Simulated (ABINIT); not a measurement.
Wanted: the native input for an ABINIT 10.8.3 (patched build) run.

```
Task                                            : equation of state
Functional                                      : PBE
Potentials or basis                             : JTH PAW PBE v2.0
Cutoff                                          : 707 eV
k mesh                                          : 9 × 9 × 9
Occupations                                     : fermi-dirac, width 0.05 eV
Spin                                            : no spin polarisation
Fine-grid cutoff                                : 1306.15 eV
Exchange and correlation inside the PAW spheres : full angular mesh (pawxcdev 0, this build's default; the released program takes 1)
```

Crystal: CuPd (Skaergaardite).

```
Pd Cu
1.0
     2.98800    0.00000    0.00000
     0.00000    2.98800    0.00000
     0.00000    0.00000    2.98800
Pd Cu
1 1
Direct
  0.50000 0.50000 0.50000
  0.00000 0.00000 0.00000
```

The input as run:

run.abi

```
# Datasets: one volume each
ndtset 7
getwfk -1
scalecart1 3*0.9795861087
scalecart2 3*0.9864848297
scalecart3 3*0.9932883884
scalecart4 3*1.0000000000
scalecart5 3*1.0066227096
scalecart6 3*1.0131594038
scalecart7 3*1.0196128224

# Pseudopotentials
pp_dirpath "./"
pseudos "Pd.GGA_PBE-JTH.xml, Cu.GGA_PBE-JTH.xml"

# Structure
acell 5.6465016604 5.6465016604 5.6465016604
rprim
     1.0000000000     0.0000000000     0.0000000000
     0.0000000000     1.0000000000     0.0000000000
     0.0000000000     0.0000000000     1.0000000000
ntypat 2
znucl 46 29
natom 2
typat 1 2
xred
     0.5000000000     0.5000000000     0.5000000000
     0.0000000000     0.0000000000     0.0000000000

# Plane-wave basis
ecut 26.0
pawecutdg 48.0

# k points
kptopt 1
ngkpt 9 9 9
nshiftk 1
shiftk 0.0 0.0 0.0

# Exchange and correlation
ixc 11

# Bands and occupations
nband 23
occopt 3
tsmear 0.00183747

# SCF cycle
nstep 100
tolvrs 1.0e-9

# Output
iomode 3
prtwf 1
prtden 0
prteig 0
prtebands 0
enunit 1
```

Potentials or basis: JTH PAW PBE v2.0.

Launch:

```bash
$ abinit run.abi > log 2>&1
```

Results of the run:

| Item | Value |
| --- | --- |
| Equilibrium volume | 13.69 Å³/atom |
| Bulk modulus | 155 GPa |
| Pressure derivative of the bulk modulus | 5.2 |

Caveat: pressures at fixed basis lie under the slope of the energies.

It took 6.5 min on 1 thread of Arm Neoverse V1 (shared host), peak memory 0.16 GiB.
